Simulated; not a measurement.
# KI: stiffness from a series of strains

```
CELL_PARAMETERS angstrom
0.00000 3.52455 3.52455
3.52455 0.00000 3.52455
3.52455 3.52455 0.00000
ATOMIC_POSITIONS crystal
K 0.00000 0.00000 0.00000
I 0.50000 0.50000 0.50000
```

Atoms are numbered in the order listed.

The cell is COD entry 9009735, as deposited and not checked against the literature; nothing was relaxed.

Spin–orbit coupling is left out, though it moves levels of the heavy atoms by tenths of an eV or more.

All numbers below come from DFT, PBEsol, all-electron LAPW, scalar-relativistic.

The runs use a Γ-centred 8×8×8 k mesh, Fermi–Dirac smearing of 0.01 eV, basis error target 1 meV/atom, no spin polarisation.

The strain is applied along the Cartesian axes of the cell as listed (γ is the engineering shear, twice εxy = εyz = εzx). Fractional coordinates are held (clamped ions).

σ is the change of stress from the unstrained cell, whose pressure is -0.21 GPa (positive in compression); in σ tension is positive, so slopes are stress–strain coefficients at that pressure.

Only quantities that a quadratic follows smoothly over the whole series are listed; rougher ones are left out.

```
      γ  σxy (GPa)
-0.0200      -0.07
 0.0000       0.00
 0.0100       0.04
 0.0200       0.08
```

(1) Fit the series and read off the stiffness at zero strain.

(2) One run, at γ = -0.0100, is withheld. Predict its row.

Results:

(1) Least-squares fits y = p0 + p1 x + p2 x² to the rows give σxy (GPa): p1 = 3.76, p2 = 11. So C44 (clamped ions) = 4 GPa.

(2) The fits give -0.04; the run gave -0.03.

Timing: 5 timed runs behind this (inputs of 2 atoms) took 9.7 to 16 s of wall time each (median 11 s), on one thread of Arm Neoverse V1 or Intel Xeon Platinum 8375C (Ice Lake). Launch command: `dft run input.yaml --threads 1 --pin off --max-ram 3072MiB --backend cpu --events-out ev --progress --plain --runs-dir out`. The hosts were shared, and the program was a development build.
